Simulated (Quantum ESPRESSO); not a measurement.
In2Te3 under changes of volume

One of the cells (38.702 Å³/atom); the others are scaled copies at fixed shape and fractional positions:

```
Te In
1.0
    -2.23709    6.70678    3.22436
     2.23709   -6.70678    3.22436
     2.23709    6.70678   -3.22436
Te In
3 2
Direct
  0.37098 0.02343 0.34755
  0.97318 0.97318 0.00000
  0.67588 0.02343 0.65245
  0.07875 0.24005 0.83869
  0.40136 0.24005 0.16131
```

The cell is a database's computed one.

- Program: Quantum ESPRESSO 7.5
- Functional: PBEsol
- Potentials or basis: GBRV 1.5 PBEsol
- Cutoff: 762 eV
- Density cutoff: 6095 eV
- k mesh: 5 × 5 × 5
- Occupations: fermi-dirac, width 0.05 eV
- Spin: no spin polarisation

```tsv
volume (Å³/atom)	energy over the lowest point (meV/atom)	pressure (GPa)
36.380	0.00	0.3
37.154	?	?
37.928	4.09	-1.2
38.702	11.32	-1.9
39.476	21.49	-2.4
40.250	34.25	-2.9
41.024	49.31	-3.4
```

**Question.** What does the run at 37.154 Å³/atom give?

**Answer.** Energy over the lowest point 0.16 meV/atom; pressure -0.5 GPa.

Worked out: A Birch-Murnaghan fit of order 3 (a polynomial in V^(-2/3)) to the other rows has its minimum at 36.73 Å³/atom with B0 = V·E''(V) = 39 GPa and B' = 4.8 at fixed shape and positions, which overstates the stiffness. It gives 0.17 meV/atom at 37.154 Å³/atom, against the run's 0.16, and -dE/dV = -0.4 GPa, against -0.5.

Energies are extrapolated to zero smearing.

Cost: 7 timed runs behind this (PBEsol single point; inputs of 5 atoms) took 56 to 60 s of wall time each (median 56 s), on 2 MPI ranks of AMD EPYC 9R45 (Zen 5). Launch command: `OMP_NUM_THREADS=1 mpirun -n 2 pw.x -nk 2 -in pw.in > pw.out`. The hosts were shared with other jobs, which can slow a run.
